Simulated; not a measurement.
# SiO2: a test of stability by relaxation, part 2 of 3

This session takes SiO2 and sets out to break the symmetry and see whether a relaxation comes back.

DFT r2SCAN, scalar-relativistic, plane waves, PAW. The steps go on from the part before.

## (5) Relaxation of the disturbed structure

input.yaml

```yaml
crystal:
  lattice:
    - [-0.0179694556, -5.3083794072, 0.078662349]
    - [-4.608521102, -0.0179694556, 0.0919776015]
    - [0.1359764278, 0.1162916302, -7.2773488346]
  atoms:
    - { symbol: Si, position: [0.0017778966, 0.0016577764, -0.0006763733] }
    - { symbol: Si, position: [0.5003471469, 0.4993630899, 0.499325332] }
    - { symbol: Si, position: [-0.0013115913, 0.4967734564, 0.2501562849] }
    - { symbol: Si, position: [0.498946384, 0.9983222258, 0.7501984654] }
    - { symbol: O, position: [0.8992408683, 0.2486110302, 0.1235152729] }
    - { symbol: O, position: [0.4042289083, 0.7496259571, 0.6261990616] }
    - { symbol: O, position: [0.2497967564, 0.3999970254, 0.3746777097] }
    - { symbol: O, position: [0.7525670682, 0.9009315115, 0.8750675445] }
    - { symbol: O, position: [0.098062618, 0.7495876733, 0.1270402756] }
    - { symbol: O, position: [0.5982718939, 0.2534538414, 0.6255979956] }
    - { symbol: O, position: [0.7500027235, 0.6003781878, 0.3762709603] }
    - { symbol: O, position: [0.2480693272, 0.1012982247, 0.8726274708] }
basis:
  ecutwfc: 500
kpoints:
  mp_grid: { grid: [4, 4, 4] }
hamiltonian:
  xc: r2scan
scf:
  occupations: { method: gaussian, width: 0.05 }
output:
  forces: true
  stress: true
  eigenvalues: true
relax:
  adjacent_minimum: "off"
  f_tol: 0.01
  max_steps: 80
  cell: { stress_tol: 0.1 }
```

Started as:

```console
dft run input.yaml --threads 2 --pin off --max-ram 5120MiB --backend cpu --events-out ev --progress --plain --runs-dir out
```

Log:

```text
Warning: RAYON_NUM_THREADS=2 ignored (pool sized by the plan → 2); use --threads N
Engine: dft, x86_64-unknown-linux-gnu
Pseudopotentials: kind: paw
Pseudopotential: Si, paw, valence charge 4, recommended cutoff 500 eV (meta_gga), Si.paw
Pseudopotential: O, paw, valence charge 6, recommended cutoff 500 eV (meta_gga), O.paw
Functional definition: r2SCAN
  parameter k0 = 0.174
  parameter k1 = 0.065
  parameter a1 = 4.9479
  exchange = r2scan_x(k0 = k0, k1 = k1, a1 = a1)
  correlation = r2scan_c
Crystal: 12 atoms, lattice volume = 177.921 Å³
Basis set: ecut = 500 eV, 4527 PW (Γ), exchange–correlation on 160×144×216 points (64 copies of the dense FFT grid, shifted against one another)
Bands: 44, of which v1, the nominal top of the filled ones, is band 32 counted from 1 (31 counted from 0)
Symmetry: 1 space group operations
Space group: P1 (ITA 1), of the structure as read, at distance tolerance 5.6e-5 Å
k-points: 36 of 64 (time reversal used)
Non-local potential: Si, projectors of the file, l = 0: 2, l = 1: 2, l = 2: 2
Non-local potential: O, projectors of the file, l = 0: 2, l = 1: 2, l = 2: 1
PAW form: soft (Blöchl's): semilocal exchange-correlation on the pseudo side does not see the compensation charge
PAW frozen core: Si, regenerated for the run's functional (the file was generated under x = pbe(κ = 0.804, μ = 0.2195149727645171), c = pbe(β = 0.06672455060314922))
PAW frozen core: O, regenerated for the run's functional (the file was generated under x = pbe(κ = 0.804, μ = 0.2195149727645171), c = pbe(β = 0.06672455060314922))
PAW one-centre angular grid: Si, 302 points (default); XC on 160 Gauss nodes
PAW one-centre angular grid: O, 302 points (default); XC on 160 Gauss nodes
Initial density: superposition of atomic densities (neutral atoms: chi_scale 0, normalization atom), corrected by the library's trained network
Initial wavefunctions: pseudopotential atomic-orbital guess
Functional: x = r2scan, c = r2scan; τ floored in thin density (d = 2e-4 eV/Å³)
SCF iter   1: F=—  HF=-7118.359404 eV  |F-HF|=—  |Δ(HF+E_count)|=         —  Δρ=7.15e-3  dr2=8.96e-2  dr2_τ=1.11e0  ethr=1.77e-3  ⟨swp⟩=6.8  Hψ=8375  notcnv=0  defer=53
preconditioner: auto → Resta (q_TF=auto, 2.301 Å⁻¹)  ε∞=2.6  [insulator: Δε(μ)=6.177 eV  Ē_g=17.768 eV  σ=0.050 eV  W_gap=1.00  n_scr=36 (ndim 8)  ℏωp=22.3 eV  f_vac=0.243  D(μ)=0.00/eV (n_scr^D=0)  ε∞_Penn≈2.6]
SCF iter   2: F=—  HF=-7118.689233 eV  |F-HF|=—  |Δ(HF+E_count)|=   3.30e-1  Δρ=4.48e-3  dr2=2.25e-2  dr2_τ=2.10e-3  ethr=1.40e-4  ⟨swp⟩=3.0  Hψ=3408  notcnv=0  defer=223
SCF iter   3: F=—  HF=-7118.686894 eV  |F-HF|=—  |Δ(HF+E_count)|=   2.34e-3  Δρ=8.55e-4  dr2=1.06e-3  dr2_τ=2.45e-4  ethr=3.51e-5  ⟨swp⟩=2.0  Hψ=2434  notcnv=0  defer=223
SCF iter   4: F=—  HF=-7118.686854 eV  |F-HF|=—  |Δ(HF+E_count)|=   4.09e-5  Δρ=3.36e-4  dr2=1.22e-4  dr2_τ=2.81e-5  ethr=1.65e-6  ⟨swp⟩=2.0  Hψ=2369  notcnv=0  defer=223
SCF iter   5: F=—  HF=-7118.686830 eV  |F-HF|=—  |Δ(HF+E_count)|=   2.39e-5  Δρ=8.79e-5  dr2=5.53e-6  dr2_τ=1.03e-6  ethr=1.90e-7  ⟨swp⟩=2.0  Hψ=2302  notcnv=0  defer=223
SCF iter   6: F=—  HF=-7118.686912 eV  |F-HF|=—  |Δ(HF+E_count)|=   8.19e-5  Δρ=2.21e-5  dr2=8.10e-7  dr2_τ=7.35e-8  ethr=8.64e-9  ⟨swp⟩=2.0  Hψ=2455  notcnv=0  defer=223
SCF iter   7: F=—  HF=-7118.686912 eV  |F-HF|=—  |Δ(HF+E_count)|=   2.67e-7  Δρ=7.85e-6  dr2=1.07e-7  dr2_τ=1.21e-8  ethr=1.27e-9  ⟨swp⟩=2.0  Hψ=2440  notcnv=0  defer=223
SCF iter   8: F=-7118.686912 eV  HF=-7118.686912 eV  |F-HF|=2.57e-9  |Δ(HF+E_count)|=   5.96e-8  Δρ=3.25e-6  dr2=2.02e-8  dr2_τ=9.88e-10  ethr=1.56e-10  ⟨swp⟩=12.2  Hψ=8241  notcnv=0
SCF 1 converged in 8 iterations: F = -7118.686912 eV  dr2 = 2.02e-8
relax step   1: F+E_penalty+E_count = -7118.68691190 eV  Δ(F+E_penalty+E_count) = +0.000e0 eV  max|allowed force component| = 4.275e0 eV/Å  Δτ_max = 0.0000 Å  P = +2.011 GPa  Ω = 177.921 Å³  (8 SCF iters, dr2 threshold 1.00e-7 eV, accepted)
Crystal: 12 atoms, lattice volume = 177.849 Å³
Basis set: ecut = 500 eV, 4549 PW (Γ), exchange–correlation on 160×144×216 points (64 copies of the dense FFT grid, shifted against one another)
Initial density: handed on by an earlier stage of this run
Initial wavefunctions: those handed on with the density
iter 1 solved again at ethr=1.45e-4 eV; its pass at ethr=3.10e-3 eV (dr2=9.31e-2 eV) is discarded
SCF iter   1: F=—  HF=-7119.817220 eV  |F-HF|=—  |Δ(HF+E_count)|=         —  Δρ=9.12e-3  dr2=9.25e-2  dr2_τ=1.75e-1  ethr=1.45e-4  ⟨swp⟩=2.6  Hψ=8796  notcnv=0
preconditioner: auto → Resta (q_TF=auto, 2.301 Å⁻¹)  ε∞=2.6  [insulator: Δε(μ)=6.409 eV  Ē_g=17.756 eV  σ=0.050 eV  W_gap=1.00  n_scr=36 (ndim 8)  ℏωp=22.3 eV  f_vac=0.245  D(μ)=0.00/eV (n_scr^D=0)  ε∞_Penn≈2.6]
SCF iter   2: F=—  HF=-7119.784804 eV  |F-HF|=—  |Δ(HF+E_count)|=   3.24e-2  Δρ=3.54e-3  dr2=1.31e-2  dr2_τ=1.83e-3  ethr=1.45e-4  ⟨swp⟩=3.1  Hψ=3341  notcnv=0
SCF iter   3: F=—  HF=-7119.784437 eV  |F-HF|=—  |Δ(HF+E_count)|=   3.67e-4  Δρ=1.48e-3  dr2=2.65e-3  dr2_τ=2.25e-4  ethr=2.05e-5  ⟨swp⟩=2.0  Hψ=2659  notcnv=0
SCF iter   4: F=—  HF=-7119.785223 eV  |F-HF|=—  |Δ(HF+E_count)|=   7.85e-4  Δρ=2.77e-4  dr2=1.03e-4  dr2_τ=8.65e-6  ethr=4.14e-6  ⟨swp⟩=2.8  Hψ=2824  notcnv=0
SCF iter   5: F=—  HF=-7119.785405 eV  |F-HF|=—  |Δ(HF+E_count)|=   1.83e-4  Δρ=1.39e-4  dr2=2.62e-5  dr2_τ=3.70e-6  ethr=1.60e-7  ⟨swp⟩=2.0  Hψ=2712  notcnv=0
SCF iter   6: F=—  HF=-7119.785410 eV  |F-HF|=—  |Δ(HF+E_count)|=   4.78e-6  Δρ=2.79e-5  dr2=1.39e-6  dr2_τ=1.33e-7  ethr=4.09e-8  ⟨swp⟩=2.0  Hψ=2538  notcnv=0
SCF iter   7: F=-7119.785412 eV  HF=-7119.785411 eV  |F-HF|=7.53e-8  |Δ(HF+E_count)|=   1.23e-6  Δρ=1.12e-5  dr2=2.08e-7  dr2_τ=2.24e-8  ethr=1.87e-9  ⟨swp⟩=7.7  Hψ=7480  notcnv=0
SCF 2 converged in 7 iterations: F = -7119.785412 eV  dr2 = 2.08e-7
relax step   2: F+E_penalty+E_count = -7119.78541153 eV  Δ(F+E_penalty+E_count) = -1.098e0 eV  max|allowed force component| = 2.412e0 eV/Å  Δτ_max = 0.0194 Å  P = +0.566 GPa  Ω = 177.849 Å³  energy of the carried Pulay correction = +2.498e-5 eV  (7 SCF iters, dr2 threshold 1.20e-6 eV, accepted)
Crystal: 12 atoms, lattice volume = 178.080 Å³
Basis set: ecut = 500 eV, 4475 PW (Γ), exchange–correlation on 160×144×216 points (64 copies of the dense FFT grid, shifted against one another)
iter 1 solved again at ethr=1.93e-4 eV; its pass at ethr=3.10e-3 eV (dr2=1.24e-1 eV) is discarded
SCF iter   1: F=—  HF=-7120.290288 eV  |F-HF|=—  |Δ(HF+E_count)|=         —  Δρ=1.07e-2  dr2=1.26e-1  dr2_τ=1.84e-1  ethr=1.93e-4  ⟨swp⟩=2.6  Hψ=9019  notcnv=0
preconditioner: auto → Resta (q_TF=auto, 2.300 Å⁻¹)  ε∞=2.6  [insulator: Δε(μ)=6.524 eV  Ē_g=17.819 eV  σ=0.050 eV  W_gap=1.00  n_scr=36 (ndim 8)  ℏωp=22.3 eV  f_vac=0.249  D(μ)=0.00/eV (n_scr^D=0)  ε∞_Penn≈2.6]
SCF iter   2: F=—  HF=-7120.314994 eV  |F-HF|=—  |Δ(HF+E_count)|=   2.47e-2  Δρ=4.34e-3  dr2=2.02e-2  dr2_τ=2.38e-3  ethr=1.93e-4  ⟨swp⟩=3.3  Hψ=3411  notcnv=0
SCF iter   3: F=—  HF=-7120.315657 eV  |F-HF|=—  |Δ(HF+E_count)|=   6.64e-4  Δρ=1.81e-3  dr2=4.18e-3  dr2_τ=4.29e-4  ethr=3.15e-5  ⟨swp⟩=2.0  Hψ=2743  notcnv=0
SCF iter   4: F=—  HF=-7120.317039 eV  |F-HF|=—  |Δ(HF+E_count)|=   1.38e-3  Δρ=3.58e-4  dr2=1.41e-4  dr2_τ=8.92e-6  ethr=6.53e-6  ⟨swp⟩=2.9  Hψ=2829  notcnv=0
SCF iter   5: F=—  HF=-7120.317289 eV  |F-HF|=—  |Δ(HF+E_count)|=   2.49e-4  Δρ=1.04e-4  dr2=1.59e-5  dr2_τ=2.39e-6  ethr=2.20e-7  ⟨swp⟩=2.0  Hψ=2497  notcnv=0
SCF iter   6: F=—  HF=-7120.317293 eV  |F-HF|=—  |Δ(HF+E_count)|=   4.65e-6  Δρ=3.83e-5  dr2=1.81e-6  dr2_τ=2.22e-7  ethr=2.49e-8  ⟨swp⟩=2.0  Hψ=2604  notcnv=0
SCF iter   7: F=-7120.317294 eV  HF=-7120.317294 eV  |F-HF|=2.67e-7  |Δ(HF+E_count)|=   9.16e-7  Δρ=1.11e-5  dr2=2.22e-7  dr2_τ=1.40e-8  ethr=1.87e-9  ⟨swp⟩=8.1  Hψ=7517  notcnv=0
SCF 3 converged in 7 iterations: F = -7120.317294 eV  dr2 = 2.22e-7
relax step   3: F+E_penalty+E_count = -7120.31729443 eV  Δ(F+E_penalty+E_count) = -5.319e-1 eV  max|allowed force component| = 2.810e-2 eV/Å  Δτ_max = 0.0194 Å  P = +0.101 GPa  Ω = 178.080 Å³  energy of the carried Pulay correction = -5.512e-5 eV  (7 SCF iters, dr2 threshold 1.20e-6 eV, accepted)
Crystal: 12 atoms, lattice volume = 178.695 Å³
Basis set: ecut = 500 eV, 4485 PW (Γ), exchange–correlation on 160×144×216 points (64 copies of the dense FFT grid, shifted against one another)
iter 1 solved again at ethr=1.17e-6 eV; its pass at ethr=3.10e-3 eV (dr2=7.48e-4 eV) is discarded
SCF iter   1: F=—  HF=-7120.316104 eV  |F-HF|=—  |Δ(HF+E_count)|=         —  Δρ=8.41e-4  dr2=9.35e-4  dr2_τ=1.20e-2  ethr=1.17e-6  ⟨swp⟩=2.6  Hψ=7356  notcnv=0
preconditioner: auto → Resta (q_TF=auto, 2.299 Å⁻¹)  ε∞=2.6  [insulator: Δε(μ)=6.544 eV  Ē_g=17.801 eV  σ=0.050 eV  W_gap=1.00  n_scr=36 (ndim 8)  ℏωp=22.2 eV  f_vac=0.252  D(μ)=0.00/eV (n_scr^D=0)  ε∞_Penn≈2.6]
SCF iter   2: F=—  HF=-7120.318066 eV  |F-HF|=—  |Δ(HF+E_count)|=   1.96e-3  Δρ=4.83e-4  dr2=2.80e-4  dr2_τ=1.63e-5  ethr=1.17e-6  ⟨swp⟩=2.0  Hψ=3168  notcnv=0
SCF iter   3: F=—  HF=-7120.318107 eV  |F-HF|=—  |Δ(HF+E_count)|=   4.05e-5  Δρ=1.62e-4  dr2=2.94e-5  dr2_τ=7.64e-6  ethr=4.38e-7  ⟨swp⟩=2.3  Hψ=2442  notcnv=0
SCF iter   4: F=—  HF=-7120.318109 eV  |F-HF|=—  |Δ(HF+E_count)|=   1.87e-6  Δρ=5.51e-5  dr2=2.73e-6  dr2_τ=2.45e-7  ethr=4.60e-8  ⟨swp⟩=2.0  Hψ=2570  notcnv=0
SCF iter   5: F=—  HF=-7120.318111 eV  |F-HF|=—  |Δ(HF+E_count)|=   2.49e-6  Δρ=3.20e-5  dr2=1.39e-6  dr2_τ=1.87e-7  ethr=6.76e-10  ⟨swp⟩=9.2  Hψ=8481  notcnv=0
SCF iter   6: F=-7120.318111 eV  HF=-7120.318111 eV  |F-HF|=3.02e-8  |Δ(HF+E_count)|=   2.10e-7  Δρ=9.75e-6  dr2=1.15e-7  dr2_τ=9.38e-9  ethr=6.76e-10  ⟨swp⟩=3.0  Hψ=6247  notcnv=0
SCF 4 converged in 6 iterations: F = -7120.318111 eV  dr2 = 1.15e-7
relax step   4: F+E_penalty+E_count = -7120.31811081 eV  Δ(F+E_penalty+E_count) = -8.164e-4 eV  max|allowed force component| = 6.955e-3 eV/Å  Δτ_max = 0.0085 Å  P = -0.067 GPa  Ω = 178.695 Å³  energy of the carried Pulay correction = -2.677e-4 eV  (6 SCF iters, dr2 threshold 4.33e-7 eV, accepted)
Basis set: ecut = 500 eV, 4485 PW (Γ), exchange–correlation on 160×160×216 points (64 copies of the dense FFT grid, shifted against one another)
Initial wavefunctions: pseudopotential atomic-orbital guess (no wavefunctions were taken with the density)
iter 1 solved again at ethr=1.08e-7 eV; its pass at ethr=3.10e-3 eV (dr2=6.94e-5 eV) is discarded
SCF iter   1: F=—  HF=-7120.310849 eV  |F-HF|=—  |Δ(HF+E_count)|=         —  Δρ=3.67e-4  dr2=1.34e-5  dr2_τ=4.85e-5  ethr=1.08e-7  ⟨swp⟩=3.9  Hψ=12972  notcnv=0
preconditioner: auto → Resta (q_TF=auto, 2.299 Å⁻¹)  ε∞=2.6  [insulator: Δε(μ)=6.576 eV  Ē_g=17.827 eV  σ=0.050 eV  W_gap=1.00  n_scr=36 (ndim 8)  ℏωp=22.2 eV  f_vac=0.251  D(μ)=0.00/eV (n_scr^D=0)  ε∞_Penn≈2.6]
SCF iter   2: F=—  HF=-7120.316847 eV  |F-HF|=—  |Δ(HF+E_count)|=   6.00e-3  Δρ=1.88e-4  dr2=3.84e-6  dr2_τ=3.54e-5  ethr=2.09e-8  ⟨swp⟩=2.3  Hψ=3179  notcnv=0
SCF iter   3: F=—  HF=-7120.317089 eV  |F-HF|=—  |Δ(HF+E_count)|=   2.42e-4  Δρ=5.56e-5  dr2=4.75e-7  dr2_τ=2.92e-6  ethr=5.99e-9  ⟨swp⟩=2.0  Hψ=2776  notcnv=0
SCF iter   4: F=—  HF=-7120.317103 eV  |F-HF|=—  |Δ(HF+E_count)|=   1.39e-5  Δρ=5.06e-6  dr2=1.42e-8  dr2_τ=1.35e-8  ethr=7.43e-10  ⟨swp⟩=2.0  Hψ=2736  notcnv=0
SCF iter   5: F=—  HF=-7120.317103 eV  |F-HF|=—  |Δ(HF+E_count)|=   1.01e-7  Δρ=1.02e-6  dr2=1.86e-9  dr2_τ=2.13e-10  ethr=2.22e-11  ⟨swp⟩=2.0  Hψ=2736  notcnv=0
SCF iter   6: F=—  HF=-7120.317103 eV  |F-HF|=—  |Δ(HF+E_count)|=   2.95e-9  Δρ=6.11e-7  dr2=7.18e-10  dr2_τ=6.30e-11  ethr=1.00e-12  ⟨swp⟩=7.2  Hψ=7172  notcnv=0
SCF iter   7: F=-7120.317103 eV  HF=-7120.317103 eV  |F-HF|=1.16e-10  |Δ(HF+E_count)|=  4.54e-10  Δρ=2.03e-7  dr2=1.06e-10  dr2_τ=7.65e-12  ethr=1.00e-12  ⟨swp⟩=4.0  Hψ=4896  notcnv=0
SCF 5 converged in 7 iterations: F = -7120.317103 eV  dr2 = 1.06e-10
relax step   5: F+E_penalty+E_count = -7120.31710304 eV  Δ(F+E_penalty+E_count) = +1.008e-3 eV  max|allowed force component| = 6.927e-3 eV/Å  Δτ_max = 0.0000 Å  P = -0.048 GPa  Ω = 178.695 Å³  stress off target by 6.42e-2 GPa  SCF on the basis re-selected at this cell (its energy is not comparable with the rows above)  (7 SCF iters)
basis re-selected at this cell: Δ(F+E_penalty+E_count) = +1.008e-3 eV, ΔP = +0.019 GPa vs the last step (what re-selecting the basis moved, of the pressure what is left beyond the Pulay correction that the steps carried, after the strain that the cell walked since its last selection, with what the two solves' SCF thresholds leave and, on support functions, any second-order correction that the steps lacked; it is no measure of the basis error at this ecutwfc). The dense FFT grid was sized anew with the basis: this SCF ran on 40×40×54 points, the steps before it on 40×36×54, so part of this shift can come from that change (see relax.cell in the input reference). This SCF's stress stands 6.42e-2 GPa from its target on what of the cell is left free (relax.cell.stress_tol is 1.00e-1 GPa) and its largest allowed force component is 6.93e-3 eV/Å (relax.f_tol is 1.00e-2 eV/Å): within both
SCF converged after 7 iterations
Free energy (F): -7120.317103 eV
Harris-Foulkes:  -7120.317103 eV  (|F-HF|=1.16e-10)
Internal energy: -7120.317103 eV  (E = F + TS)
E sigma→0 (E₀):  -7120.317103 eV
Fermi energy:    3.636730 eV
--- Per-component energies (eV) ---
  E_band       = -422.190513
  E_kinetic    = 1620.272673
  E_local      = -4677.533301  (includes V_loc(G=0)·N_el)
  E_nonlocal   = 472.032535
  E_hartree    = 1736.834416
  E_xc         = -800.093907
  E_vxc        = -1059.472260  (∫ρ·V_xc dr)
  E_paw        = -3367.568744  (= ΣΔE_a)
  E_vpaw       = -318.182905  (= ΣTr[D̂ρ^β])
  E_aug_tail   = 0.008444  (compensation charges beyond the density's cutoff)
  E_vtau       = 67.014792  (kinetic-family band-sum trace: ∫τ·v_τ [+ j·A + Jᵃ·Aᵃ] dr)
  E_ewald      = -2103.707959
  E_core_change = -0.561259  (= ΣΔE_core)
  E_smearing   = -0.000000  (= −TS)
  E_closure    = -0.000000  (closes the sum)
  Σ components = -7120.317103   (vs F -7120.317103, Δ=0.00e0)
--- Forces (eV/Å), atoms counted from 1 ---
  atom   1  Si    -0.00050744     0.00051608     0.00035891
  atom   2  Si    -0.00000180    -0.00009331     0.00017033
  atom   3  Si    -0.00016905    -0.00013732    -0.00000146
  atom   4  Si     0.00016180    -0.00031517     0.00059185
  atom   5  O      0.00038595    -0.00648208    -0.00012237
  atom   6  O     -0.00052903    -0.00608242     0.00055797
  atom   7  O     -0.00504564     0.00019915    -0.00025380
  atom   8  O     -0.00492635    -0.00044068     0.00076338
  atom   9  O     -0.00003268     0.00647648    -0.00020463
  atom  10  O     -0.00050971     0.00692702    -0.00090429
  atom  11  O      0.00558690     0.00026439     0.00020839
  atom  12  O      0.00559343    -0.00082975    -0.00116464
  max |Σ_I F_I| component: 6.40e-6 eV/Å
--- Stress (GPa, compression-positive) ---
       -0.035150       0.000875       0.003576
        0.000875      -0.046556      -0.001336
        0.003576      -0.001336      -0.063623
  P = ⅓ Tr σ = -0.0484 GPa (-0.484 kbar)
--- Band table (eV; the first three rows and the last of 36) ---
  k-point 0: bands = ["-19.8167", "-18.8978", "-18.8977", "-17.8006", "-17.8002", "-17.7686", "-17.7684", "-17.7103", "-8.8915", "-6.7554", "-6.7550", "-5.2071", "-5.2068", "-4.9343", "-4.6148", "-4.6140", "-2.2244", "-2.1542", "-2.1541", "-1.7802", "-1.7332", "-1.7328", "-1.2450", "-1.2446", "-1.1925", "-1.1464", "-1.1461", "-0.3676", "0.0467", "0.0472", "0.3562", "0.3563", "6.9169", "9.9973", "9.9977", "10.0762", "11.4696", "11.4703", "12.1005", "12.1326", "12.1344", "13.0513", "13.0517", "13.2002"]
  k-point 1: bands = ["-19.7528", "-19.2719", "-18.4866", "-17.8160", "-17.7959", "-17.7956", "-17.7733", "-17.7731", "-8.7178", "-7.5415", "-6.0063", "-5.1333", "-5.1330", "-5.0540", "-4.7184", "-4.7177", "-2.1411", "-2.1106", "-2.0306", "-1.8356", "-1.6327", "-1.6325", "-1.5483", "-1.3668", "-1.2915", "-1.2912", "-0.7766", "-0.3912", "0.0783", "0.0787", "0.2973", "0.2974", "7.2289", "9.0946", "10.1580", "10.3905", "11.5166", "11.5172", "11.9365", "11.9372", "12.1661", "12.7191", "13.1958", "13.4620"]
  k-point 2: bands = ["-19.5661", "-19.5660", "-18.0999", "-18.0998", "-17.7847", "-17.7846", "-17.7844", "-17.7843", "-8.2357", "-8.2357", "-5.4158", "-5.4157", "-4.9402", "-4.9402", "-4.9397", "-4.9396", "-1.9786", "-1.9786", "-1.8964", "-1.8964", "-1.7286", "-1.7286", "-1.4354", "-1.4353", "-1.4351", "-1.4351", "-0.5145", "-0.5144", "0.1739", "0.1739", "0.1741", "0.1741", "8.0460", "8.0461", "10.3356", "10.3357", "11.6708", "11.6709", "11.6711", "11.6712", "12.3793", "12.3793", "13.2736", "13.2737"]
  k-point 35: bands = ["-18.9071", "-18.9071", "-18.9069", "-18.9068", "-17.7804", "-17.7803", "-17.7803", "-17.7802", "-6.9212", "-6.9212", "-6.9193", "-6.9192", "-4.5846", "-4.5845", "-4.5839", "-4.5838", "-2.4239", "-2.4239", "-2.4233", "-2.4233", "-1.4988", "-1.4988", "-1.4975", "-1.4974", "-0.6480", "-0.6479", "-0.6478", "-0.6477", "-0.0853", "-0.0852", "-0.0841", "-0.0841", "10.6123", "10.6123", "10.6152", "10.6153", "10.7825", "10.7827", "10.7830", "10.7832", "12.6742", "12.6742", "12.6754", "12.6756"]
--- Relaxed structure (4 steps of the walk, 4 accepted, 1 SCFs on fresh bases) ---
  F+E_penalty+E_count = -7120.31710304 eV   max|allowed force component| = 6.927e-3 eV/Å   (the final SCF, on the basis selected at the relaxed cell)
  cell:  # Å, volume = 178.6951 Å³
    - [6.541810593162244e-5, -4.942549364332189, -0.0007743425581650115]
    - [-4.942108224144874, 6.597412839732348e-5, -0.00018509667536731333]
    - [-0.00047593525632769196, -0.001190525297550954, -7.315588541085771]
  atoms:
    - { symbol: Si, position: [-0.00039589136611830787, 0.0003665972403398129, -2.403169009710688e-6] }
    - { symbol: Si, position: [0.5003877782518806, 0.4996344447597042, 0.499998010220711] }
    - { symbol: Si, position: [0.0004038075799967343, 0.5003678025557969, 0.250005982598996] }
    - { symbol: Si, position: [0.4996201261585048, 0.9996394600711824, 0.7500079912159223] }
    - { symbol: O, position: [0.9012376278639929, 0.2505915805171531, 0.12495889061473947] }
    - { symbol: O, position: [0.4012477932581256, 0.7491067155852559, 0.6253662918799077] }
    - { symbol: O, position: [0.2507293483120932, 0.4013434703729179, 0.37456588625724707] }
    - { symbol: O, position: [0.7491220950301671, 0.9013477958434173, 0.875587864757353] }
    - { symbol: O, position: [0.09889446016568042, 0.7505877005347252, 0.12503523822526547] }
    - { symbol: O, position: [0.5989016147575871, 0.24910722258899756, 0.624633260704324] }
    - { symbol: O, position: [0.7507324251547719, 0.5989527590433471, 0.3754351134866601] }
    - { symbol: O, position: [0.24911881483331855, 0.09895445078716149, 0.8744078732078819] }
```

It took 2.1 min on 2 threads of Intel Xeon Platinum 8259CL at 2.50GHz (Skylake/Cascade Lake), shared host; peak memory 0.9 GiB.

The steps of the relaxation:

```
step  E - E(step 1) (eV/cell)  largest force component (eV/Å)  pressure (GPa)  volume (Å³)
   1                   0.0000                          4.2747            2.01       177.92
   2                  -1.0985                          2.4120            0.57       177.85
   3                  -1.6304                          0.0281            0.10       178.08
   4                  -1.6312                          0.0070           -0.07       178.70
   5                  -1.6302                          0.0069           -0.05       178.70
```

Step 1 is the start. Step 5 repeats the geometry before it on a plane-wave basis chosen anew for that cell, so its energy need not be comparable with the rows above.

|  | before | after | change |
| --- | --- | --- | --- |
| a (Å) | 5.309 | 4.943 | -6.9 % |
| b (Å) | 4.609 | 4.942 | +7.2 % |
| c (Å) | 7.280 | 7.316 | +0.5 % |
| α (°) | 92.22 | 89.99 | -2.4 % |
| β (°) | 91.77 | 89.98 | -1.9 % |
| γ (°) | 89.57 | 90.00 | +0.5 % |
| volume (Å³/atom) | 14.83 | 14.89 | +0.4 % |
| shortest distance (Å) | 1.511 | 1.613 | +6.8 % |
| space group (0.01 Å) | P1 | P2_12_12_1 | changed |

[end of part 2 of 3]
